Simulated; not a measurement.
The system is LaTe.

```
CELL_PARAMETERS angstrom
0.00000 3.21800 3.21800
3.21800 0.00000 3.21800
3.21800 3.21800 0.00000
ATOMIC_POSITIONS crystal
La 0.00000 0.00000 0.00000
Te 0.50000 0.50000 0.50000
```

Base run:

| Item | Value |
| --- | --- |
| Program | unnamed code |
| Functional | LDA |
| Potentials or basis | built-in PAW |
| Cutoff | 420 eV (not typed: the program's choice for these potentials) |
| k mesh | 7 × 7 × 7 |
| Occupations | fermi-dirac, width 0.05 eV |
| Spin | no spin polarisation |

Its results: band gap on the k mesh none (metal or under the smearing width); pressure -2.5 GPa.

**Question.** The run is repeated on the same cell with these changes: functional from LDA to PBE. What comes out?

**Answer.** Band gap on the k mesh none (metal or under the smearing width); pressure 1.4 GPa.

PBE binds less tightly than LDA, so the same cell stands under more pressure.

Caveats: spin-orbit coupling is left out, which moves the levels of the heavy elements; the PAW data sets come from PBE, with cores solved anew for the run's functional, which leaves a small shift of forces and pressure (some runs).

Wall time of the runs with 2 atoms in the input: PBE band structure, 2.3 s; LDA band structure, 2.9 s. They ran on 2 threads of Intel Xeon 6975P-C (Granite Rapids). Each time covers all that its run computed. The hosts were shared with other jobs. The program was a development build.
